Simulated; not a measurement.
**Settings compared: Pb**

Run with:

```bash
dft run input.yaml --threads 1 --pin off --max-ram 2560MiB --backend cpu --events-out ev --progress --plain --runs-dir out
```

The input file (plane waves):

```yaml
crystal:
  lattice:
    - [0.0, 2.47744782, 2.47744782]
    - [2.47744782, 0.0, 2.47744782]
    - [2.47744782, 2.47744782, 0.0]
  atoms:
    - { symbol: Pb, position: [0.0, 0.0, 0.0] }
  symmetry: { tolerance: 0.0003 }
kpoints:
  mp_grid: { grid: [6, 6, 6], shift: [0, 0, 0] }
magnetization:
  spin_polarized: false
scf:
  occupations: { method: fermi_dirac }
hamiltonian:
  pseudopotentials: { kind: paw }
  xc: r2scan
basis:
  ecutwfc: 500
output:
  forces: true
  stress: true
  eigenvalues: true
```

Origin of the cell: a database entry, scaled a little.

The smearing width isn't typed, so it takes its default of 0.1 eV.

Output of this run (shortened):

```
Pseudopotentials: kind: paw
Pseudopotential: Pb, paw, valence charge 14, recommended cutoff 500 eV (meta_gga), Pb.paw
Functional definition: r2SCAN
  exchange = r2scan_x(k0 = k0, k1 = k1, a1 = a1)
  correlation = r2scan_c
Crystal: 1 atoms, lattice volume = 30.412 Å³
Basis set: ecut = 500 eV, 749 PW (Γ), exchange–correlation on 108×108×108 points (64 copies of the dense FFT grid, shifted against one another)
Bands: 11, of which v1, the nominal top of the filled ones, is band 7 counted from 1 (6 counted from 0)
Symmetry: 48 space group operations
Space group: Fm-3m (ITA 225), of the structure as read, at distance tolerance 9.4e-4 Å
k-points: 16 of 216
[… 3 lines left out …]
Initial density: superposition of atomic densities (neutral atoms: chi_scale 0, normalization atom), corrected by the library's trained network
Functional: x = r2scan, c = r2scan; τ floored in thin density (d = 2e-4 eV/Å³)
SCF iter   1: F=—  HF=-11920.768347 eV  Δρ=6.54e-3  dr2=1.12e-2  dr2_τ=7.05e-4
SCF iter   2: F=—  HF=-11920.770009 eV  Δρ=1.48e-3  dr2=6.64e-4  dr2_τ=6.60e-5  defer=3
SCF iter   3: F=—  HF=-11920.770708 eV  Δρ=6.50e-4  dr2=1.38e-4  dr2_τ=4.02e-6  defer=3
SCF iter   4: F=—  HF=-11920.770874 eV  Δρ=2.47e-5  dr2=1.26e-7  dr2_τ=4.00e-9  defer=3
SCF iter   5: F=—  HF=-11920.770872 eV  Δρ=6.98e-6  dr2=1.13e-8  dr2_τ=2.23e-10  defer=3
SCF iter   6: F=-11920.770872 eV  HF=-11920.770872 eV  Δρ=1.13e-6  dr2=2.79e-10  dr2_τ=1.29e-11
SCF 1 converged in 6 iterations: F = -11920.770872 eV  dr2 = 2.79e-10
SCF converged after 6 iterations
Free energy (F): -11920.770872 eV
Harris-Foulkes:  -11920.770872 eV  (|F-HF|=3.66e-10)
Internal energy: -11920.738907 eV  (E = F + TS)
E sigma→0 (E₀):  -11920.754890 eV
Entropy (-TS):   -0.031966 eV (-31.966 meV/atom)
Fermi energy:    11.026842 eV
--- Per-component energies (eV) ---
  E_band       = -45.554147
  E_kinetic    = 288.879035
  E_local      = -1019.611235  (includes V_loc(G=0)·N_el)
  E_nonlocal   = 350.278538
  E_hartree    = 406.421177
  E_xc         = -208.211465
  E_vxc        = -145.280735  (∫ρ·V_xc dr)
  E_paw        = -10433.681601  (= ΣΔE_a)
  E_vpaw       = -343.420170  (= ΣTr[D̂ρ^β])
  E_aug_tail   = 0.000019  (compensation charges beyond the density's cutoff)
  E_vtau       = 10.758092  (kinetic-family band-sum trace: ∫τ·v_τ [+ j·A + Jᵃ·Aᵃ] dr)
  E_ewald      = -1305.778877
  E_core_change = 0.965502  (= ΣΔE_core)
  E_smearing   = -0.031966  (= −TS)
  Σ components = -11920.770872   (vs F -11920.770872, Δ=0.00e0)
--- Forces (eV/Å), atoms counted from 1 ---
  atom   1  Pb    -0.000000     0.000000    -0.000000
  max |Σ_I F_I| component: 0.0 eV/Å
--- Stress (GPa, compression-positive) ---
        2.163576       0.000000       0.000000
        0.000000       2.163576       0.000000
       -0.000000      -0.000000       2.163576
  P = ⅓ Tr σ = 2.1636 GPa (21.636 kbar)
```

The same input was run again with these changes:

1. `basis.xc_grid` default → 3; `scf.occupations.width` default → 0.025
2. `accuracy` default → medium; `hamiltonian.xc` r2scan → rpbe
3. `kpoints.mp_grid.grid` [6, 6, 6] → [2, 2, 2]; `scf.convergence.dr2_threshold` default → 0.0001
4. `scf.occupations` { method: fermi_dirac } → { method: gaussian, width: 1.0 }; `scf.max_iter` default → 80

```tsv
run	end	SCF iterations	P (GPa)	max force component (eV/Å)	moment (μB)	ΔE(σ→0) (meV/atom)
base	converged	6	2.16	0.000	–	0
1	converged	6	1.98	0.000	–	-0.92
2	converged	6	4.97	0.000	–	–
3	converged	6	-8.02	0.000	–	-1899.61
4	converged	6	2.19	0.000	–	-38.70
```

Energies are compared only where functional, datasets, charge and starting cell are the same.

Not properties of the system: run 3 (too coarse or loose: `kpoints.mp_grid.grid` = [2, 2, 2], `scf.convergence.dr2_threshold` = 0.0001), run 4 (a smearing of electronvolts).

Caveats of the base run: no spin-orbit coupling, though heavy elements are present; the k mesh is coarse if the cell is a metal.

Run 2: forces of this functional can be a tenth off on datasets made under PBE.
Run 3: the SCF threshold is loose for forces.
Run 4: wide smearing.

The base run ran for 1.2 s of wall time on 1 CPU thread(s) of a shared host, from the program's own first density.
